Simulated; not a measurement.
# Te2Au (C2/m): equation of state

Aim: energy against volume of Te2Au in PBEsol, for its equilibrium volume and stiffness.

Everything below comes from runs of the program. Logs are shortened: lines on timing, memory, paths and dates and some standing lists are left out, and cuts for length are marked.

## Step 1: The structure

It takes space group C2/m (No. 12, monoclinic). The conventional cell has a = 7.195 Å, b = 4.415 Å, c = 5.070 Å, α = 90.00°, β = 90.04°, γ = 90.00°. Au (site symmetry 2/m) has 6 Te at 2.67 to 2.98 Å as nearest neighbours. Te (site symmetry m) is surrounded by 3 Au at 2.67 to 2.98 Å.

## Step 2: Equation of state, PBEsol

Potentials or basis: all-electron LAPW, scalar-relativistic.

This step only gathers the single runs of the series.

What came out:

| Quantity | Value |
| --- | --- |
| Equilibrium volume | 26.00 Å³/atom |
| Bulk modulus at fixed shape and positions | 81 GPa |
| Pressure derivative of the bulk modulus | 5.1 |

Energy against volume, from the lowest point:
| volume (Å³/atom) | energy (meV/atom) |
| --- | --- |
| 25.230 | 5.59 |
| 25.767 | 0.00 |
| 26.303 | 0.35 |
| 26.840 | 5.94 |
| 27.377 | 16.15 |
| 27.914 | 30.44 |
| 28.451 | 48.31 |

Caveat: the cell was scaled at fixed shape and fractional positions, which overstates the stiffness of a crystal with free parameters, most of all of layers and chains.

Time and hardware: the PBEsol equation of state behind this (3 atoms in its input) took 4.2 min of wall time on 2 threads of Intel Xeon Platinum 8259CL (Skylake/Cascade Lake). The host was shared, and the program was a development build.
